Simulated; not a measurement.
# TePd (P6_3/mmc): convergence with wavefunction cutoff

Aim: find how far wavefunction cutoff must go before the results for TePd settle, at PBE. This setting moves, with any that are tied to it; all else stays.

Everything below comes from runs of the program. Logs are shortened: lines on timing, memory, paths and dates and some standing lists are left out, and cuts for length are marked.

### 1 The structure

Symmetry: P6_3/mmc, No. 194, hexagonal system. Conventional cell: a = 4.152 Å, b = 4.152 Å, c = 5.672 Å, α = 90.00°, β = 90.00°, γ = 120.00°. Te (site symmetry -6m2) is surrounded by 6 Pd at 2.79 Å. Around Pd (site symmetry -3m) lie 6 Te at 2.79 Å and 2 Pd at 2.84 Å.

### 2 With wavefunction cutoff 400 eV

Contents of input.yaml:

```yaml
crystal:
  lattice:
    - [4.1521, 0.0, 0.0]
    - [-2.07605, 3.5958240791, 0.0]
    - [0.0, 0.0, 5.6719]
  atoms:
    - { symbol: Te, position: [0.6666666667, 0.3333333333, 0.75] }
    - { symbol: Te, position: [0.3333333333, 0.6666666667, 0.25] }
    - { symbol: Pd, position: [0.0, 0.0, 0.5] }
    - { symbol: Pd, position: [0.0, 0.0, 0.0] }
hamiltonian:
  xc: pbe
  pseudopotentials: { kind: nc }
kpoints:
  mp_grid: { grid: [6, 6, 4] }
scf:
  occupations: { method: methfessel_paxton, width: 0.1 }
output:
  forces: true
  stress: true
  eigenvalues: true
basis:
  ecutwfc: "400 eV"
```

Potentials or basis: NC.

Launch:

```sh
> dft run input.yaml --threads 2 --pin off --max-ram 5632MiB --backend cpu --events-out ev --progress --plain --runs-dir out
```

It took 3.2 s on 2 threads of Arm Neoverse V2, shared host; peak memory 0.3 GiB.

Results:

```yaml
Free_energy: -12952.0607 eV
Pressure: 16.9 GPa
Band_gap_on_the_k_mesh: none (metal or under the smearing width)
```

### 3 With wavefunction cutoff 500 eV

input.yaml: that of step 2 with these lines changed.

```diff
@@ -22,2 +22,2 @@
 basis:
-  ecutwfc: "400 eV"
+  ecutwfc: "500 eV"
```

Potentials or basis: NC.

Launch:

```sh
> dft run input.yaml --threads 2 --pin off --max-ram 5632MiB --backend cpu --events-out ev --progress --plain --runs-dir out
```

Wall time 4.6 s (2 threads of Arm Neoverse V2, shared host); peak memory 0.32 GiB.

What came out:

```yaml
Free_energy: -13163.7729 eV
Pressure: -1.4 GPa
Band_gap_on_the_k_mesh: none (metal or under the smearing width)
```

### 4 With wavefunction cutoff 600 eV

input.yaml: that of step 3 with these lines changed.

```diff
@@ -22,2 +22,2 @@
 basis:
-  ecutwfc: "500 eV"
+  ecutwfc: "600 eV"
```

Launch:

```sh
> dft run input.yaml --threads 2 --pin off --max-ram 5632MiB --backend cpu --events-out ev --progress --plain --runs-dir out
```

It took 5.2 s on 2 threads of Arm Neoverse V2, shared host; peak memory 0.36 GiB.

Results:

- Free energy: -13258.1744 eV
- Pressure: 4.1 GPa
- Band gap on the k mesh: none (metal or under the smearing width)

### 5 With wavefunction cutoff 700 eV

input.yaml: that of step 4 with these lines changed.

```diff
@@ -22,2 +22,2 @@
 basis:
-  ecutwfc: "600 eV"
+  ecutwfc: "700 eV"
```

Launch:

```sh
> dft run input.yaml --threads 2 --pin off --max-ram 5632MiB --backend cpu --events-out ev --progress --plain --runs-dir out
```

It took 5.7 s on 2 threads of Arm Neoverse V2, shared host; peak memory 0.38 GiB.

What came out:

```yaml
Free_energy: -13290.0861 eV
Pressure: 3.9 GPa
Band_gap_on_the_k_mesh: none (metal or under the smearing width)
```

### 6 With wavefunction cutoff 850 eV

input.yaml: that of step 5 with these lines changed.

```diff
@@ -22,2 +22,2 @@
 basis:
-  ecutwfc: "700 eV"
+  ecutwfc: "850 eV"
```

Potentials or basis: NC.

Launch:

```sh
> dft run input.yaml --threads 2 --pin off --max-ram 5632MiB --backend cpu --events-out ev --progress --plain --runs-dir out
```

Wall time 6 s (2 threads of Arm Neoverse V2, shared host); peak memory 0.44 GiB.

It converged, with:

```yaml
Free_energy: -13299.1175 eV
Pressure: 4.4 GPa
Band_gap_on_the_k_mesh: none (metal or under the smearing width)
```

### 7 With wavefunction cutoff 1000 eV

input.yaml: that of step 6 with these lines changed.

```diff
@@ -22,2 +22,2 @@
 basis:
-  ecutwfc: "850 eV"
+  ecutwfc: "1000 eV"
```

Launch:

```sh
> dft run input.yaml --threads 2 --pin off --max-ram 5632MiB --backend cpu --events-out ev --progress --plain --runs-dir out
```

It took 11 s on 2 threads of Arm Neoverse V2, shared host; peak memory 0.52 GiB.

Results (log left out):

| Quantity | Value |
| --- | --- |
| Free energy | -13299.7066 eV |
| Pressure | 4.4 GPa |
| Band gap on the k mesh | none (metal or under the smearing width) |

### 8 With wavefunction cutoff 1200 eV

input.yaml: that of step 7 with these lines changed.

```diff
@@ -22,2 +22,2 @@
 basis:
-  ecutwfc: "1000 eV"
+  ecutwfc: "1200 eV"
```

Launch:

```sh
> dft run input.yaml --threads 2 --pin off --max-ram 5632MiB --backend cpu --events-out ev --progress --plain --runs-dir out
```

Wall time 11 s (2 threads of Arm Neoverse V2, shared host); peak memory 0.59 GiB.

Results (log left out):

```
Free energy            : -13299.7215 eV
Pressure               : 4.4 GPa
Band gap on the k mesh : none (metal or under the smearing width)
```

### 9 With wavefunction cutoff 1400 eV

input.yaml: that of step 8 with these lines changed.

```diff
@@ -22,2 +22,2 @@
 basis:
-  ecutwfc: "1200 eV"
+  ecutwfc: "1400 eV"
```

Potentials or basis: NC.

Launch:

```sh
> dft run input.yaml --threads 2 --pin off --max-ram 5632MiB --backend cpu --events-out ev --progress --plain --runs-dir out
```

Wall time 14 s (2 threads of Arm Neoverse V2, shared host); peak memory 0.71 GiB.

Results (log left out):

| Item | Value |
| --- | --- |
| Free energy | -13299.7237 eV |
| Pressure | 4.4 GPa |
| Band gap on the k mesh | none (metal or under the smearing width) |

### 10 With wavefunction cutoff 1700 eV

input.yaml: that of step 9 with these lines changed.

```diff
@@ -22,2 +22,2 @@
 basis:
-  ecutwfc: "1400 eV"
+  ecutwfc: "1700 eV"
```

Potentials or basis: NC.

Launch:

```sh
> dft run input.yaml --threads 2 --pin off --max-ram 5632MiB --backend cpu --events-out ev --progress --plain --runs-dir out
```

What it wrote:

```text
Warning: RAYON_NUM_THREADS=2 ignored (pool sized by the plan → 2); use --threads N
Engine: dft, aarch64-unknown-linux-gnu
Pseudopotentials: kind: nc
Pseudopotential: Te, nc, valence charge 16, recommended cutoff 1120 eV (normal), Te.nc.paw
Pseudopotential: Pd, nc, valence charge 18, recommended cutoff 1115.666836 eV (normal), Pd.nc.paw
Functional definition: PBE
  parameter kappa = 0.804
  parameter beta = 0.06672455060314922
  exchange = pbe_x(kappa = kappa, mu = beta*pi^2/3)
  correlation = pbe_c(beta = beta)
Crystal: 4 atoms, lattice volume = 84.683 Å³
Basis set: ecut = 1700 eV, 13431 PW (Γ), exchange–correlation on 120×120×160 points (8 copies of the dense FFT grid, shifted against one another)
Bands: 41, of which v1, the nominal top of the filled ones, is band 34 counted from 1 (33 counted from 0)
Symmetry: 24 space group operations
Space group: P63/mmc (ITA 194), of the structure as read, at distance tolerance 4.4e-5 Å
k-points: 21 of 144
Non-local potential: Te, projectors of the file, l = 0: 3, l = 1: 3, l = 2: 2, l = 3: 2
Non-local potential: Pd, projectors of the file, l = 0: 2, l = 1: 2, l = 2: 2, l = 3: 1
Initial density: superposition of atomic densities (chi_scale 0.1, normalization cell, long waves kept (reshape's long-wave potential 0.00 eV rms))
Initial wavefunctions: pseudopotential atomic-orbital guess
Functional: x = pbe(κ = 0.804, μ = 0.2195149727645171), c = pbe(β = 0.06672455060314922)
SCF iter   1: F=—  HF=-13303.906191 eV  |F-HF|=—  |Δ(HF+E_count)|=         —  Δρ=1.41e-1  dr2=2.32e1  ethr=3.10e-3  ⟨swp⟩=16.8  Hψ=6236  notcnv=0  defer=3
preconditioner: auto → Kerker (q_TF=auto, 2.630 Å⁻¹)  [metal: Δε(μ)=0.068 eV  Ē_g=8.132 eV  σ=0.100 eV  W_gap=0.49  n_scr=22 (ndim 8)  ℏωp=22.8 eV  f_vac=0.009  D(μ)=3.52/eV (n_scr^D=22)]
SCF iter   2: F=—  HF=-13299.814309 eV  |F-HF|=—  |Δ(HF+E_count)|=    4.09e0  S|Δr|=    0.00e0  Δρ=3.69e-2  dr2=3.55e-1  ethr=3.10e-3  ⟨swp⟩=5.5  Hψ=2352  notcnv=0  defer=36
preconditioner: auto → Resta (q_TF=auto, 2.630 Å⁻¹)  ε∞=7.9  [insulator: Δε(μ)=0.088 eV  Ē_g=8.708 eV  σ=0.100 eV  W_gap=0.64  n_scr=22 (ndim 8)  ℏωp=22.8 eV  f_vac=0.017 (ignored in choosing the arm: the first look at the density read no void)  D(μ)=6.08/eV (n_scr^D=60)  ε∞_Penn≈7.9]
SCF iter   3: F=—  HF=-13299.735836 eV  |F-HF|=—  |Δ(HF+E_count)|=   7.85e-2  S|Δr|=    0.00e0  Δρ=1.66e-2  dr2=9.72e-2  ethr=5.22e-4  ⟨swp⟩=4.3  Hψ=2148  notcnv=0  defer=32
automatic band count: iteration 3 solves 40 bands in place of 41: the levels show a gap, and the empty bands left out lie too high to hold charge; the band table lists the bands solved (type scf.n_extra_bands for more)
SCF iter   4: F=—  HF=-13299.725992 eV  |F-HF|=—  |Δ(HF+E_count)|=   9.84e-3  S|Δr|=    0.00e0  Δρ=5.93e-3  dr2=1.49e-2  ethr=1.43e-4  ⟨swp⟩=2.5  Hψ=1066  notcnv=0  defer=32
SCF iter   5: F=—  HF=-13299.725214 eV  |F-HF|=—  |Δ(HF+E_count)|=   7.78e-4  S|Δr|=    0.00e0  Δρ=7.66e-4  dr2=4.64e-4  ethr=2.19e-5  ⟨swp⟩=2.7  Hψ=1706  notcnv=0  defer=32
SCF iter   6: F=—  HF=-13299.725182 eV  |F-HF|=—  |Δ(HF+E_count)|=   3.20e-5  S|Δr|=    0.00e0  Δρ=1.88e-4  dr2=1.74e-5  ethr=6.82e-7  ⟨swp⟩=4.0  Hψ=2017  notcnv=0  defer=32
SCF iter   7: F=—  HF=-13299.724827 eV  |F-HF|=—  |Δ(HF+E_count)|=   3.55e-4  S|Δr|=    0.00e0  Δρ=1.16e-4  dr2=6.41e-6  ethr=2.56e-8  ⟨swp⟩=3.2  Hψ=1694  notcnv=0  defer=32
SCF iter   8: F=—  HF=-13299.724826 eV  |F-HF|=—  |Δ(HF+E_count)|=   1.41e-6  S|Δr|=    0.00e0  Δρ=1.35e-5  dr2=2.41e-7  ethr=9.42e-9  ⟨swp⟩=3.0  Hψ=1774  notcnv=0  defer=32
SCF iter   9: F=-13299.724826 eV  HF=-13299.724826 eV  |F-HF|=3.76e-9  |Δ(HF+E_count)|=   3.45e-8  S|Δr|=    0.00e0  Δρ=4.12e-6  dr2=1.01e-8  ethr=1.47e-10  ⟨swp⟩=19.7  Hψ=5940  notcnv=0
SCF 1 converged in 9 iterations: F = -13299.724826 eV  dr2 = 1.01e-8
SCF converged after 9 iterations
Stability not checked: this state was not tested for a lower state beside it, because cold or Methfessel-Paxton smearing, or corrected tetrahedra, fill the levels in a way that the test cannot read (fill_not_monotonic; see scf.lower_state_search)
Free energy (F): -13299.724826 eV
Harris-Foulkes:  -13299.724826 eV  (|F-HF|=3.76e-9)
Internal energy: -13299.717470 eV  (E = F + TS)
E sigma→0 (E₀):  -13299.722987 eV
Entropy (-TS):   -0.007356 eV (-1.839 meV/atom)
Fermi energy:    14.981272 eV
--- Per-component energies (eV) ---
  E_band       = -814.755029
  E_kinetic    = 5980.103399
  E_local      = -9549.891136  (includes V_loc(G=0)·N_el)
  E_nonlocal   = -1834.689370
  E_hartree    = 3203.192983
  E_xc         = -2647.307139
  E_vxc        = -1816.666220  (∫ρ·V_xc dr)
  E_ewald      = -8451.126206
  E_smearing   = -0.007356  (= −TS)
  E_closure    = -0.000000  (closes the sum)
  Σ components = -13299.724826   (vs F -13299.724826, Δ=0.00e0)
--- Forces (eV/Å), atoms counted from 1 ---
  atom   1  Te    -0.00000000    -0.00000000     0.00000000
  atom   2  Te     0.00000000     0.00000000    -0.00000000
  atom   3  Pd     0.00000000    -0.00000000     0.00000000
  atom   4  Pd     0.00000000     0.00000000    -0.00000000
  max |Σ_I F_I| component: 1.85e-17 eV/Å
--- Stress (GPa, compression-positive) ---
        4.607069       0.000000      -0.000000
        0.000000       4.607069      -0.000000
       -0.000000      -0.000000       4.071889
  P = ⅓ Tr σ = 4.4287 GPa (44.287 kbar)
--- Band table (eV; the first three rows and the last of 21) ---
  k-point 0: bands = ["-69.6309", "-69.6185", "-35.4465", "-35.4010", "-35.4010", "-35.3854", "-35.3854", "-35.2849", "-22.5354", "-22.5354", "-22.5314", "-22.5311", "-22.5282", "-22.5282", "-22.5262", "-22.5262", "-22.5239", "-22.5239", "1.5620", "3.9409", "8.5164", "9.5884", "9.5884", "10.5270", "11.3447", "11.3447", "11.7993", "11.7993", "12.8383", "12.8383", "13.9568", "13.9568", "14.7339", "15.5272", "16.8185", "16.8185", "17.4193", "18.4149", "20.2784", "20.2784"]
  k-point 1: bands = ["-69.6291", "-69.6203", "-35.4230", "-35.3987", "-35.3987", "-35.3877", "-35.3877", "-35.3087", "-22.5340", "-22.5340", "-22.5313", "-22.5311", "-22.5287", "-22.5287", "-22.5262", "-22.5262", "-22.5247", "-22.5247", "1.8017", "3.3984", "9.3391", "9.8051", "9.8051", "10.7711", "11.2814", "11.2814", "11.5012", "11.5012", "12.4329", "12.4329", "14.0035", "14.2932", "14.7745", "14.7745", "16.6010", "16.6010", "18.1744", "19.4054", "20.4111", "20.4111"]
  k-point 2: bands = ["-69.6247", "-69.6247", "-35.3932", "-35.3932", "-35.3932", "-35.3932", "-35.3661", "-35.3661", "-22.5312", "-22.5312", "-22.5310", "-22.5310", "-22.5310", "-22.5310", "-22.5258", "-22.5258", "-22.5258", "-22.5258", "2.4771", "2.4771", "10.4207", "10.4207", "10.4207", "10.4207", "10.7316", "10.7316", "11.9143", "11.9143", "11.9143", "11.9143", "13.1913", "13.1913", "15.8906", "15.8906", "15.8906", "15.8906", "19.5494", "19.5494", "20.9551", "20.9551"]
  k-point 20: bands = ["-69.6247", "-69.6247", "-35.3947", "-35.3947", "-35.3943", "-35.3943", "-35.3659", "-35.3659", "-22.5338", "-22.5338", "-22.5303", "-22.5303", "-22.5261", "-22.5261", "-22.5257", "-22.5257", "-22.5256", "-22.5256", "3.3159", "3.3159", "9.2877", "9.2877", "9.9626", "9.9626", "10.6773", "10.6773", "11.9976", "11.9976", "12.0386", "12.0386", "12.7024", "12.7024", "13.0580", "13.0580", "17.1248", "17.1248", "20.3786", "20.3786", "20.6875", "20.6875"]
```

It took 19 s on 2 threads of Arm Neoverse V2, shared host; peak memory 0.88 GiB.

What came out:

* Free energy: -13299.7248 eV
* Pressure: 4.4 GPa
* Band gap on the k mesh: none (metal or under the smearing width)

### 11 Result

```
wavefunction cutoff  energy less the tightest run, at zero smearing (meV/atom)  pressure (GPa)  SCF cycles  CPU time (s)  peak memory (GiB)
             400 eV                                                   86915.96           16.89           9           6.2                0.3
             500 eV                                                   33988.14           -1.36           8             9               0.32
             600 eV                                                   10387.65            4.10           9            10               0.36
             700 eV                                                    2409.69            3.88           8            11               0.38
             850 eV                                                     151.84            4.38           8            12               0.44
            1000 eV                                                       4.56            4.43           9            21               0.52
            1200 eV                                                       0.82            4.43           9            22               0.59
            1400 eV                                                       0.29            4.43           9            28               0.71
            1700 eV                                                       0.00            4.43           9            38               0.88
```

Against the tightest run, the energy stays within 1 meV/atom from 1200 eV on; the pressure stays within 0.1 GPa from 850 eV on. The tightest run that finished is the yardstick and may itself not be fully converged.
